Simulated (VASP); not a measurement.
Set up this calculation in VASP 6.6.1, as the native input.

```
Task                   : relaxation of cell and atoms
Functional             : PBE
Dispersion             : D3(BJ)
Potentials or basis    : VASP PAW PBE potentials, release 64 (Ge_d, Se)
Cutoff                 : 600 eV
k mesh                 : 12 × 12 × 12
Occupations            : gaussian, width 0.01 eV
Spin                   : no spin polarisation
Dipole correction      : no
Further INCAR settings : ALGO = Fast; EDIFF = 1e-06; IBRION = 2; EDIFFG = -0.005; NSW = 100; ISIF = 3
```

The structure of GeSe lies in POSCAR:

```
GeSe
1.0
    0.0000000000      2.8084536552      2.8084536552
    2.8084536552      0.0000000000      2.8084536552
    2.8084536552      2.8084536552      0.0000000000
Ge Se
1 1
Direct
    0.0000000000      0.0000000000      0.0000000000
    0.5000000000      0.5000000000      0.5000000000
```

Measurements of this composition are mostly on another form, of space group No. 62.

The input as run:

INCAR

```
SYSTEM = GeSe
  PREC = Accurate
  ENCUT = 600
  EDIFF = 1E-6
  ISMEAR = 0
  SIGMA = 0.01
  LREAL = .False.
  LASPH = .True.
  NELM = 100
  ALGO = Fast
  ISIF = 3
  LWAVE = .False.
  LCHARG = .False.
  GGA = PE
  IVDW = 12
  IBRION = 2
  NSW = 100
  EDIFFG = -0.005
```

KPOINTS

```
Automatic mesh
0
Gamma
  12 12 12
  0 0 0
```

Potentials or basis: VASP PAW PBE potentials, release 64 (Ge_d, Se).

Run with:

```console
$ cat potpaw_PBE.64/Ge_d/POTCAR potpaw_PBE.64/Se/POTCAR > POTCAR
$ mpirun -np 1 vasp_std > vasp.out
```

Results of the run:

```
Relaxed volume                         : 21.78 Å³/atom
Relaxed cell                           : a = 3.950 Å, b = 3.950 Å, c = 3.950 Å, α = 60.00°, β = 60.00°, γ = 60.00°
Space group after relaxing (to 0.05 Å) : Fm-3m (No. 225)
Energy gained by relaxing              : 1.1 meV/atom
Ionic steps                            : 5
Pressure after relaxing                : 0.0 GPa
Band gap on the k mesh                 : 0.19 eV, direct
Dispersion energy per atom             : -0.353 eV
```

Wall time 54 s on 1 thread of Intel(R) Xeon(R) 6975P-C (Granite Rapids), with other jobs on the host, peak memory 0.23 GiB.
